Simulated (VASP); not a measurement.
# SnS (Fm-3m) in VASP: notebook, part 2 of 2

VASP 6.6.1. Earlier steps stand in the parts before.

### Step 3. Relaxation of cell and atoms, HSE06

This run uses another cell than the first one, of 23.71 Å³/atom, 0.972 times its volume.

Contents of POSCAR:

```
SnS                                     
1.0
    0.0000000000      2.8727635679      2.8727635679
    2.8727635679     -0.0000000000      2.8727635679
    2.8727635679      2.8727635679      0.0000000000
  Sn              S             
     1     1
Direct
     0.5000000000000000    0.5000000000000000    0.5000000000000000
     0.0000000000000000    0.0000000000000000    0.0000000000000000
```

Contents of INCAR.step1:

```
SYSTEM = SnS
ALGO = Normal
EDIFF = 1E-5
ENCUT = 520
GGA = PE
ISMEAR = 0
KPAR = 4
LASPH = .TRUE.
LCHARG = .FALSE.
LREAL = .FALSE.
LWAVE = .TRUE.
NELM = 80
PREC = Accurate
SIGMA = 0.03
```

Contents of INCAR.step2:

```
SYSTEM = SnS
ALGO = Normal
EDIFF = 1E-6
EDIFFG = -0.01
ENCUT = 520
GGA = PE
HFSCREEN = 0.2
IBRION = 2
ISIF = 3
ISMEAR = 0
ISTART = 1
KPAR = 4
LASPH = .TRUE.
LCHARG = .FALSE.
LHFCALC = .TRUE.
LREAL = .FALSE.
LWAVE = .FALSE.
NELM = 80
NSW = 25
PREC = Accurate
PRECFOCK = Fast
SIGMA = 0.03
```

Contents of KPOINTS:

```
k-points
0
G
  6 6 6
  0 0 0
```

Potentials or basis: VASP PAW PBE potentials, release 64 (Sn_d, S).

The run is started by

```sh
$ cat potpaw_PBE.64/Sn_d/POTCAR potpaw_PBE.64/S/POTCAR > POTCAR
$ cp INCAR.step1 INCAR
$ mpirun -np 4 vasp_std > vasp.out
$ cp INCAR.step2 INCAR
$ mpirun -np 4 vasp_std > vasp.out
```

OUTCAR:

```text
SYSTEM = SnS
   EDIFF = 1E-6
   EDIFFG = -0.01
   ENCUT = 520
   GGA = PE
   HFSCREEN = 0.2
   IBRION = 2
   ISIF = 3
   ISMEAR = 0
   ISTART = 1
   LASPH = .TRUE.
   LHFCALC = .TRUE.
   LREAL = .FALSE.
   NELM = 80
   NSW = 25
   PREC = Accurate
   PRECFOCK = Fast

 ion  position               nearest neighbor table
   1  0.500  0.500  0.500-   2 2.87   2 2.87   2 2.87   2 2.87   2 2.87   2 2.87
   2  0.000  0.000  0.000-   1 2.87   1 2.87   1 2.87   1 2.87   1 2.87   1 2.87

  LATTYP: Found a face centered cubic cell.
 ALAT       =     5.7455271358

  Lattice vectors:

 A1 = (   0.0000000000,   2.8727635679,   2.8727635679)
 A2 = (   2.8727635679,   0.0000000000,   2.8727635679)
 A3 = (   2.8727635679,   2.8727635679,   0.0000000000)

Analysis of symmetry for initial positions (statically):
=====================================================================
 Subroutine PRICEL returns:
 Original cell was already a primitive cell.

 Routine SETGRP: Setting up the symmetry group for a
 face centered cubic supercell.

 Subroutine GETGRP returns: Found 48 space group operations
 (whereof 48 operations were pure point group operations)
 out of a pool of 48 trial point group operations.

The static configuration has the point symmetry O_h .

Analysis of symmetry for dynamics (positions and initial velocities):
=====================================================================
 Subroutine PRICEL returns:
 Original cell was already a primitive cell.

 Routine SETGRP: Setting up the symmetry group for a
 face centered cubic supercell.

 Subroutine GETGRP returns: Found 48 space group operations
 (whereof 48 operations were pure point group operations)
 out of a pool of 48 trial point group operations.

The dynamic configuration has the point symmetry O_h .

 Subroutine INISYM returns: Found 48 space group operations
 (whereof 48 operations are pure point group operations),
 and found     1 'primitive' translations

----------------------------------------------------------------------------------------

                                     Primitive cell

  volume of cell :      47.4165

  direct lattice vectors                    reciprocal lattice vectors
     0.000000000  2.872763568  2.872763568    -0.174048434  0.174048434  0.174048434
     2.872763568  0.000000000  2.872763568     0.174048434 -0.174048434  0.174048434
     2.872763568  2.872763568  0.000000000     0.174048434  0.174048434 -0.174048434

  length of vectors
     4.062701199  4.062701199  4.062701199     0.301460731  0.301460731  0.301460731

  position of ions in fractional coordinates (direct lattice)
     0.500000000  0.500000000  0.500000000
     0.000000000  0.000000000  0.000000000

  ion indices of the primitive-cell ions
   primitive index   ion index
                 1           1
                 2           2

----------------------------------------------------------------------------------------

 KPOINTS: k-points

Automatic generation of k-mesh.
 Grid dimensions read from file:
 generate k-points for:    6    6    6

 Generating k-lattice:

  Cartesian coordinates                     Fractional coordinates (reciprocal lattice)
    -0.029008072  0.029008072  0.029008072     0.166666667  0.000000000  0.000000000
     0.029008072 -0.029008072  0.029008072     0.000000000  0.166666667  0.000000000
     0.029008072  0.029008072 -0.029008072     0.000000000  0.000000000  0.166666667

  Length of vectors
     0.050243455  0.050243455  0.050243455

  Shift w.r.t. Gamma in fractional coordinates (k-lattice)
     0.000000000  0.000000000  0.000000000

 Subroutine IBZKPT returns following result:
 ===========================================

 Found     16 irreducible k-points:

 Following reciprocal coordinates:
            Coordinates               Weight
  0.000000  0.000000  0.000000      1.000000
  0.166667  0.000000  0.000000      8.000000
  0.333333  0.000000  0.000000      8.000000
  0.500000  0.000000  0.000000      4.000000
  0.166667  0.166667  0.000000      6.000000
  0.333333  0.166667  0.000000     24.000000
[... 8 lines left out ...]
 -0.333333  0.333333  0.166667     24.000000
 -0.333333  0.500000  0.166667     12.000000
   k-points           NKPTS =     16   k-points in BZ     NKDIM =    216   number of bands    NBANDS=     14
   number of dos      NEDOS =    301   number of ions     NIONS =      2
   total plane-waves  NPLWV =  27000
   dimension x,y,z NGX =    30 NGY =   30 NGZ =   30
   dimension x,y,z NGXF=    60 NGYF=   60 NGZF=   60
   ions per type =               1   1
   NGX,Y,Z   is equivalent  to a cutoff of  12.28, 12.28, 12.28 a.u.
   NGXF,Y,Z  is equivalent  to a cutoff of  24.55, 24.55, 24.55 a.u.
 SYSTEM =  SnS
   PREC   = accura    normal or accurate (medium, high low for compatibility)
   ISTART =      1    job   : 0-new  1-cont  2-samecut
   ICHARG =      0    charge: 1-file 2-atom 10-const
   ISPIN  =      1    spin polarized calculation?
   LNONCOLLINEAR =      F non collinear calculations
   LSORBIT =      F    spin-orbit coupling
   LASPH  =      T    aspherical Exc in radial PAW
   ENCUT  =  520.0 eV  38.22 Ry    6.18 a.u.   7.55  7.55  7.55*2*pi/ulx,y,z
   NELM   =     80;   NELMIN=  2; NELMDL=  0     # of ELM steps
   EDIFF  = 0.1E-05   stopping-criterion for ELM
   LREAL  =      F    real-space projection
   EDIFFG = -.1E-01   stopping-criterion for IOM
   NSW    =     25    number of steps for IOM
   IBRION =      2    ionic relax: 0-MD 1-quasi-New 2-CG
   NFREE  =      1    steps in history (QN), initial steepest desc. (CG)
   ISIF   =      3    stress and relaxation
   ISYM   =      3    0-nonsym 1-usesym 2-fastsym
   POTIM  = 0.5000    time-step for ionic-motion
   TEBEG  =    0.0;   TEEND  =   0.0 temperature during run
   PSTRESS=    0.0 pullay stress
   NELECT =      20.0000    total number of electrons
   NUPDOWN=      -1.0000    fix difference up-down
   EMIN   =  10.00;   EMAX   =-10.00  energy-range for DOS
   EFERMI =   0.00;   METHOD = LEGACY
   ISMEAR =     0;   SIGMA  =   0.03  broadening in eV -4-tet -1-fermi 0-gaus
   EFERMI_NEDOS =   21; number of points for ismear=-14 and -15
   IALGO  =     38    algorithm
   IMIX   =      1    mixing-type and parameters
     AMIX     =   0.40;   BMIX     =  1.00
     AMIX_MAG =   1.60;   BMIX_MAG =  1.00
  volume/ion in A,a.u.               =      23.71       159.99
  Fermi-wavevector in a.u.,A,eV,Ry     =   1.227745  2.320102 20.508858  1.507359
  Thomas-Fermi vector in A             =   2.362697
   LORBIT       =      0    0 simple, 1 ext, 2 COOP (PROOUT), +10 PAW based schemes
   GGA     = PE    functional components
   LHFCALC =     T    Hartree Fock is set to
   PRECFOCK=fast      Normal, Fast or Accurate (Low or Medium for compatibility)
   ENCUT4O =  -1.0   cutoff for four orbital integrals eV
   NKREDX  =     1    reduce k-point grid by
   NKREDY  =     1    reduce k-point grid by
   NKREDZ  =     1    reduce k-point grid by
   AEXX    =    0.2500 exact exchange contribution
   HFSCREEN=    0.2000 screening length (either q_TF or 0.3 A-1)
   HFSCREENC=   0.2000 screening length for correlation (either q_TF or 0.3 A-1)
   ENCUTFOCK=  -1.0 apply spherical cutoff to Coloumb kernel
   IVDW    =     0    specifies the selected vdW correction
   LEPSILON=     F    determine dielectric tensor
   LRPA    =     F    only Hartree local field effects (RPA)
 conjugate gradient relaxation of ions
 non-spin polarized calculation
 Gauss-broadening in eV      SIGMA  =   0.03
  energy-cutoff  :      520.00
  volume of cell :       47.42
 maximum number of plane-waves:      1303
  NGX = 18; NGY = 18; NGZ = 18

--------------------------------------- Ionic step        1  -------------------------------------------

 number of electron      19.9999990 magnetization

 Free energy of the ion-electron system (eV)
  ---------------------------------------------------
  ext. energy  EPLUGINS =         0.00000000
  ---------------------------------------------------
  free energy    TOTEN  =       -10.45548795 eV

  energy without entropy =      -10.45548795  energy(sigma->0) =      -10.45548795

------------------------ aborting loop because EDIFF is reached ----------------------------------------

  FORCE on cell =-STRESS in cart. coord.  units (eV):
  Direction    XX          YY          ZZ          XY          YZ          ZX
  --------------------------------------------------------------------------------------
  -------------------------------------------------------------------------------------
  Total        0.4182732      0.4182732      0.4182732      0.0000000      0.0000000      0.0000000
  in kB       14.1332165     14.1332165     14.1332165      0.0000000      0.0000000      0.0000000
  external PRESSURE =      14.1332165 kB  Pullay stress =       0.0000000 kB
[... 59 lines left out ...]
--------------------------------------- Ionic step        3  -------------------------------------------

 number of electron      19.9999995 magnetization

 Free energy of the ion-electron system (eV)
  ---------------------------------------------------
  ext. energy  EPLUGINS =         0.00000000
  ---------------------------------------------------
  free energy    TOTEN  =       -10.46021441 eV

  energy without entropy =      -10.46021441  energy(sigma->0) =      -10.46021441

 E-fermi :   6.9498     XC(G=0):  -8.1769

 val. band max:        6.8048025902   @ k =   0.5000   0.0000   0.0000
 cond. band min:       7.2745211951   @ k =   0.5000   0.0000   0.0000
 fundamental gap:      0.4697186049
 Fermi energy:         6.9498272598

 k-point     1 :       0.0000    0.0000    0.0000
  band No.  band energies     occupation
      1     -17.4295      2.00000
      2     -17.4295      2.00000
      3     -17.4284      2.00000
      4     -17.4284      2.00000
      5     -17.4284      2.00000
      6      -9.2825      2.00000
      7       1.2971      2.00000
      8       3.3877      2.00000
      9       3.3877      2.00000
     10       3.3877      2.00000
     11      12.1220      0.00000
     12      12.1220      0.00000
     13      12.1220      0.00000
     14      13.0508      0.00000
[... 282 lines left out ...]
  FREE ENERGIE OF THE ION-ELECTRON SYSTEM (eV)
  ---------------------------------------------------
  free  energy   TOTEN  =       -10.4602144136 eV

  energy  without entropy=      -10.4602144136  energy(sigma->0) =      -10.46021441

 reached required accuracy - stopping structural energy minimisation
```

Run time: 14 min. Hardware: 4 MPI ranks of Intel Xeon 6975P-C (Granite Rapids), shared host; peak memory 0.27 GiB.

What came out:

| Property | Result |
| --- | --- |
| Free energy | -10.4602 eV |
| Relaxed volume | 24.25 Å³/atom |
| Relaxed cell | a = 4.094 Å, b = 4.094 Å, c = 4.094 Å, α = 60.00°, β = 60.00°, γ = 60.00° |
| Space group after relaxing (to 0.05 Å) | Fm-3m (No. 225) |
| Energy gained by relaxing | 2.4 meV/atom |
| Ionic steps | 3 |
| Pressure after relaxing | 0.0 GPa |
| Band gap on the k mesh | 0.47 eV, direct |

The path:
```csv
step,energy change (eV),largest force (eV/Å),pressure (GPa),volume (Å³)
1,0.0000,0.0000,1.41,47.42
2,-0.0043,0.0000,-0.43,48.87
3,-0.0047,0.0000,0.02,48.51
```

Final structure:
```
Sn S
1.0
     0.00000    2.89466    2.89466
     2.89466    0.00000    2.89466
     2.89466    2.89466    0.00000
Sn S
1 1
Direct
  0.50000 0.50000 0.50000
  0.00000 0.00000 0.00000
```

Caveat: the PAW data sets were made with another functional, which shifts forces and pressure a little; spin-orbit coupling is left out, which moves the levels of the heavy elements. A k mesh can miss the band edges.

### Step 4. Relaxation of cell and atoms, PBE

Contents of INCAR:

```
SYSTEM = SnS
ALGO = Normal
EDIFF = 1E-6
EDIFFG = -0.01
ENCUT = 600
GGA = PE
IBRION = 2
ISIF = 3
ISMEAR = 0
LASPH = .TRUE.
LCHARG = .FALSE.
LREAL = .FALSE.
LWAVE = .FALSE.
NELM = 80
NSW = 90
PREC = Accurate
SIGMA = 0.03
```

Contents of KPOINTS:

```
k-points
0
G
  10 10 10
  0 0 0
```

Contents of POSCAR:

```
SnS
1.0
    0.0000000000      2.9000000000      2.9000000000
    2.9000000000      0.0000000000      2.9000000000
    2.9000000000      2.9000000000      0.0000000000
Sn S
1 1
Direct
    0.5000000000      0.5000000000      0.5000000000
    0.0000000000      0.0000000000      0.0000000000
```

The run is started by

```sh
$ cat potpaw_PBE.64/Sn_d/POTCAR potpaw_PBE.64/S/POTCAR > POTCAR
$ mpirun -np 1 vasp_std > vasp.out
```

Wall time 63 s (1 thread of Intel Xeon Platinum 8375C at 2.90GHz (Ice Lake), shared host); peak memory 0.24 GiB.

Results (log left out):

```yaml
Free_energy: -8.7789 eV
Relaxed_volume: 25.02 Å³/atom
Relaxed_cell: a = 4.136 Å, b = 4.136 Å, c = 4.136 Å, α = 60.00°, β = 60.00°, γ = 60.00°
Space_group_after_relaxing_to_0.05_Å: Fm-3m (No. 225)
Energy_gained_by_relaxing: 2.7 meV/atom
Ionic_steps: 3
Pressure_after_relaxing: 0.0 GPa
Band_gap_on_the_k_mesh: 0.46 eV, indirect (least direct gap 0.51 eV)
```

Step by step:
```tsv
step	energy change (eV)	largest force (eV/Å)	pressure (GPa)	volume (Å³)
1	0.0000	0.0000	1.40	48.78
2	-0.0050	0.0000	-0.23	50.30
3	-0.0053	0.0000	-0.04	50.04
```

Final structure:
```cif
data_structure
_symmetry_space_group_name_H-M 'P 1'
_symmetry_Int_Tables_number 1
_cell_length_a 4.1363
_cell_length_b 4.1363
_cell_length_c 4.1363
_cell_angle_alpha 60.000
_cell_angle_beta 60.000
_cell_angle_gamma 60.000
_cell_volume 50.04
loop_
_atom_site_label
_atom_site_type_symbol
_atom_site_fract_x
_atom_site_fract_y
_atom_site_fract_z
_atom_site_occupancy
Sn1 Sn 0.50000 0.50000 0.50000 1
S1 S 0.00000 0.00000 0.00000 1
```

Levels at points of the mesh, in eV from the valence-band top:
```tsv
k point	band 8	band 9	band 10	band 11	band 12	band 13
(0.00, 0.00, 0.00)	-2.54	-2.54	-2.54	4.67	4.67	4.67
(0.50, 0.00, 0.00)	-2.33	-2.33	0.00	0.51	1.43	1.43
(0.50, 0.50, 0.00)	-5.71	-3.88	-3.88	3.09	5.28	5.28
```

Caveat: spin-orbit coupling is left out, which moves the levels of the heavy elements. Zero-point motion and thermal expansion aren't in these numbers.

### Step 5. Overview

| level | k mesh | cutoff (eV) | grid for exact exchange (PRECFOCK) | screening parameter | gap on the mesh (eV) | pressure (GPa) | relaxed volume (Å³/atom) |
| --- | --- | --- | --- | --- | --- | --- | --- |
| PBEsol | 10 × 10 × 10 | 600 | - | - | 0.50 | 0.0 | 23.71 |
| HSE06 | 6 × 6 × 6 | 520 | Fast | 0.2 1/A | 0.47 | 0.0 | 24.25 |
| PBE | 10 × 10 × 10 | 600 | - | - | 0.46 | 0.0 | 25.02 |

Alike in all rows: task relaxation of cell and atoms; potentials or basis VASP PAW PBE potentials, release 64 (Sn_d, S); no spin polarisation; cell relaxed; smearing gaussian 0.03 eV.

Caveats: spin-orbit coupling is left out, which moves the levels of the heavy elements; the PAW data sets were made with another functional, which shifts forces and pressure a little (some runs).

Total energies depend on the potentials used, so only differences within one code and one set of settings carry meaning.
